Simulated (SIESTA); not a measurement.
CsAu:

```
Au Cs
1.0
     4.25800    0.00000    0.00000
     0.00000    4.25800    0.00000
     0.00000    0.00000    4.25800
Au Cs
1 1
Direct
  0.00000 0.00000 0.00000
  0.50000 0.50000 0.50000
```

Base run:

```yaml
Program: SIESTA 5.4.2
Functional: LDA
Potentials_or_basis: PseudoDojo 0.4 standard (LDA files)
Basis: DZP (energy shift 0.003 Ry; two zetas on semicore shells; d shell added on Cs)
Grid_cutoff: 800 Ry
Energy_shift: 0.003 Ry
k_mesh: 6 × 6 × 6
Occupations: fermi-dirac, width 0.05 eV
Spin: no spin polarisation
```

Its results: band gap on the k mesh 0.70 eV, indirect (least direct gap 1.38 eV); pressure -3.7 GPa.

**Question.** The run is repeated on the same cell with these changes: functional from LDA to PBEsol; potentials or basis from PseudoDojo 0.4 standard (LDA files) to PseudoDojo 0.4 standard (PBEsol files). What comes out?

**Answer.** Band gap on the k mesh 0.68 eV, indirect (least direct gap 1.33 eV); pressure -2.4 GPa.

Caveats: short orbitals over semicore shells can move pressures by several GPa; spin-orbit coupling is left out, which moves the levels of the heavy elements; the basis of atomic orbitals isn't converged, which shifts pressures, moduli and gaps.

Wall times with 2 atoms in the input: LDA band structure, 57 s; PBEsol band structure, 61 s. They ran on one thread of Arm Neoverse V1. Each time covers all that its run computed. The hosts were shared, so the times are rough.
